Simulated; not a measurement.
# LuB2Os3: input and output

Input file of the program:

```yaml
crystal:
  lattice:
    - [5.495549, 0.0, 0.0]
    - [-2.747774, 4.759286, 0.0]
    - [0.0, 0.0, 3.086776]
  atoms:
    - { symbol: B, position: [0.3333, 0.6667, 0.0] }
    - { symbol: B, position: [0.6666, 0.3333, 0.0] }
    - { symbol: Os, position: [0.5, 0.0, 0.5] }
    - { symbol: Os, position: [0.5, 0.5, 0.5] }
    - { symbol: Os, position: [0.0, 0.5, 0.5] }
    - { symbol: Lu, position: [0.0, 0.0, 0.0] }
  symmetry: { tolerance: 0.0003 }
kpoints:
  mp_grid: { grid: [6, 6, 10], shift: [0, 0, 0] }
  band_path:
    path:
      - [0.0, 0.0, 0.0]
      - [0.49999996, 5.0e-08, 0.0]
      - [0.33333331, 0.33333341, 0.0]
      - [0.0, 0.0, 0.0]
      - [0.0, 0.0, 0.5]
      - [0.49999996, 5.0e-08, 0.5]
      - [0.33333331, 0.33333341, 0.5]
      - [0.0, 0.0, 0.5]
      - [0.49999996, 5.0e-08, 0.5]
      - [0.49999996, 5.0e-08, 0.0]
      - [0.33333331, 0.33333341, 0.5]
    npoints: 6
magnetization:
  noncollinear: true
  spin_orbit: true
scf:
  occupations: { method: fermi_dirac }
  lower_state_search: "off"
  max_iter: 200
hamiltonian:
  pseudopotentials: { kind: paw_fr }
  xc: pbe
basis:
  ecutwfc: 420
  fft_grid_basis: typed
output:
  forces: true
  stress: true
  eigenvalues: true
  bader: true
  populations: true
  elf: true
  write_potential: true
  volumetric_format: npy
  dos:
    e_range: [-12, 8]
    de: 0.05
    projected: { site_lists: { B: [B], Lu: [Lu], Os: [Os] } }
    method: { smearing: { sigma: 0.1, scheme: gaussian } }
checkpoint:
  read: saved_state
```

The run starts from an earlier solution of this cell. The state carries no moments; the state need not be the lowest.

Parts of the output:

```
Warning: the atoms were moved onto the symmetric positions of the space group found under crystal.symmetry.tolerance 3.0e-4 (fractional; no operation is sought that the atoms, as they stand in a round, miss by more than twice it, and no atom is moved by as much as it), and the run uses the moved positions.
Lu: projections on atomic orbitals take those of the free atom [Kr 4d10] 4f14 5s2 5p6 5d1 6s2, of charge +0.00 (hamiltonian.pseudopotentials.projection_atoms); the dataset's partial waves leave at most 6.8e-7 of an orbital's norm unspanned inside its sphere
Pseudopotentials: kind: paw_fr
Pseudopotential: B, paw_fr, valence charge 3, recommended cutoff 420 eV (normal), B.paw#standard-fr
Pseudopotential: Os, paw_fr, valence charge 16, recommended cutoff 420 eV (normal), Os.paw#standard-fr
Pseudopotential: Lu, paw_fr, valence charge 25, recommended cutoff 420 eV (normal), Lu.paw#standard-fr
Functional definition: PBE
  exchange = pbe_x(kappa = kappa, mu = beta*pi^2/3)
  correlation = pbe_c(beta = beta)
Crystal: 6 atoms, lattice volume = 80.734 Å³
Basis set: ecut = 420 eV, 1565 PW (Γ), exchange–correlation on 80×80×48 points (8 copies of the dense FFT grid, shifted against one another)
Bands: 96, of which v1, the nominal top of the filled ones, is band 79 counted from 1 (78 counted from 0)
Symmetry: 24 space group operations + 24 with time reversal
Magnetic group: BNS 191.234 (UNI 1464), of the structure as read, at distance tolerance 1.3e-3 Å
k-points: 42 of 360
Initial density: read from a saved state, or passed on in memory by an earlier SCF of this step, an earlier step, the calling program or the single point that the run made first
Functional: x = pbe(κ = 0.804, μ = 0.2195), c = pbe(β = 0.0667)
SCF iter   1: F=—  Δρ=4.07e-3  dr2=4.80e-3  dr2_m=0.00e0 (ungated)  |M|=0.00e0 ∫|m|=0.00e0 μB
SCF iter   2: F=—  Δρ=2.93e-3  dr2=2.81e-3  dr2_m=0.00e0 (ungated)  |M|=0.00e0 ∫|m|=0.00e0 μB
SCF iter   3: F=—  Δρ=3.62e-4  dr2=6.62e-5  dr2_m=0.00e0 (ungated)  |M|=0.00e0 ∫|m|=0.00e0 μB
SCF iter   4: F=—  Δρ=2.50e-4  dr2=4.31e-5  dr2_m=0.00e0 (ungated)  |M|=0.00e0 ∫|m|=0.00e0 μB
SCF iter   5: F=—  Δρ=8.51e-5  dr2=1.03e-5  dr2_m=0.00e0 (ungated)  |M|=0.00e0 ∫|m|=0.00e0 μB
SCF iter   6: F=—  Δρ=2.68e-5  dr2=2.65e-7  dr2_m=0.00e0 (ungated)  |M|=0.00e0 ∫|m|=0.00e0 μB
SCF iter   7: F=-49304.8238 eV  Δρ=7.82e-6  dr2=4.98e-8  dr2_m=0.00e0 (ungated)  |M|=0.00e0 ∫|m|=0.00e0 μB
Magnetization: |M| = 0.0000 μB,  M = (+0.0000, +0.0000, +0.0000) μB
Absolute magnetization: 0.0000 μB (∫|m|)
  site 0: m = (+0.0000, +0.0000, +0.0000) μB, |m| = 0.0000 μB  (R = 0.91 Å)
  site 1: m = (+0.0000, +0.0000, +0.0000) μB, |m| = 0.0000 μB  (R = 0.91 Å)
  site 2: m = (+0.0000, +0.0000, +0.0000) μB, |m| = 0.0000 μB  (R = 0.91 Å)
  site 3: m = (+0.0000, +0.0000, +0.0000) μB, |m| = 0.0000 μB  (R = 0.91 Å)
  site 4: m = (+0.0000, +0.0000, +0.0000) μB, |m| = 0.0000 μB  (R = 0.91 Å)
  site 5: m = (+0.0000, +0.0000, +0.0000) μB, |m| = 0.0000 μB  (R = 1.27 Å)
Free energy (F): -49304.8238 eV
Harris-Foulkes:  -49304.8238 eV  (|F-HF|=4.02e-8)
Internal energy: -49304.7121 eV  (E = F + TS)
E sigma→0 (E₀):  -49304.7680 eV
Entropy (-TS):   -0.1117 eV (-18.620 meV/atom)
Fermi energy:    19.9797 eV
--- Per-component energies (eV) ---
  E_band       = -229.2721
  E_kinetic    = 2204.2868
  E_local      = -9237.5808  (includes V_loc(G=0)·N_el)
  E_nonlocal   = 566.3875
  E_hartree    = 3848.9981
  E_xc         = -1083.9452
  E_vxc        = -1189.0310  (∫ρ·V_xc dr)
  E_paw        = -34652.9965  (= ΣΔE_a)
  E_vpaw       = -271.3226  (= ΣTr[D̂ρ^β])
  E_aug_tail   = -0.0002  (compensation charges beyond the density's cutoff)
  E_ewald      = -10949.8619
  E_smearing   = -0.1117  (= −TS)
--- Stress (GPa, compression-positive) ---
       -0.7809       0.0000       0.0000
        0.0000      -0.7809       0.0000
        0.0000       0.0000      -6.2576
  P = ⅓ Tr σ = -2.6065 GPa (-26.065 kbar)
--- Löwdin populations: 6 sites ---
  site symbol       q [e]
     0      B      3.8004
     1      B      3.8004
     2     Os     15.4061
     3     Os     15.4061
     4     Os     15.4061
     5     Lu     24.8185
  spilling = 0.0046 (of n_electrons = 79.0000)
--- Bader charges: 6 sites ---
  site symbol  charge [e]  shift [e]  m_x [muB]  m_y [muB]  m_z [muB]
     0      B     -0.2421     0.0035     0.0000     0.0000     0.0000
     1      B     -0.2422     0.0035     0.0000     0.0000     0.0000
     2     Os     -0.3821     0.0023     0.0000     0.0000     0.0000
     3     Os     -0.3821     0.0023     0.0000     0.0000     0.0000
     4     Os     -0.3820     0.0023     0.0000     0.0000     0.0000
     5     Lu      1.6305     0.0000     0.0000     0.0000     0.0000
```

Absolute energies hang on the potentials; compare differences alone.

Origin: a database entry at a rescaled volume. Caveats: started without moments under time reversal, so no moment could form.

The run behind this (6 atoms in its input) took 63 s on 2 threads (processor not recorded). The program was a development build.
